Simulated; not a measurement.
A crystal relaxed with r2SCAN has space group P6_222 (No. 180) and a = 4.584 Å, c = 6.577 Å.

```json
{"atom": "Si", "site": "6j", "x": "0.1639", "y": "0.8361", "z": "0.8333"}
{"atom": "Xx", "site": "3d", "x": "0.5000", "y": "0.0000", "z": "0.5000"}
```

The r2SCAN gap is indirect, 0.16 eV (L to M), below the direct gap of 0.69 eV at L. HSE06 gives an indirect gap of 0.54 eV, from L to M; the least direct gap is 1.11 eV at L. Meshes: r2SCAN 6×6×4, HSE06 6×6×2.

Question: Which element is Xx?
A. Mo
B. Cr
C. W

Answer: A. Xx is Mo: MoSi2 (P6_222) from a database structure. Si is surrounded by 5 Si at 2.55–2.67 Å and 5 Mo at 2.57–2.67 Å; Mo is surrounded by 10 Si at 2.57–2.67 Å.

Spin-unpolarised throughout; all numbers are computed.

The runs are scalar-relativistic, without spin-orbit coupling.

The meshes of the hybrids are coarse, so their gaps aren't converged to the digits shown.

Timing: 5 timed runs behind this (inputs of 9 atoms) took 22 s to 3.3 min of wall time each (median 37 s), on one thread of AMD EPYC 7R13 (Zen 3), plus one NVIDIA H100 GPU for one of the runs. The hosts were shared with other jobs. The program was a development build.
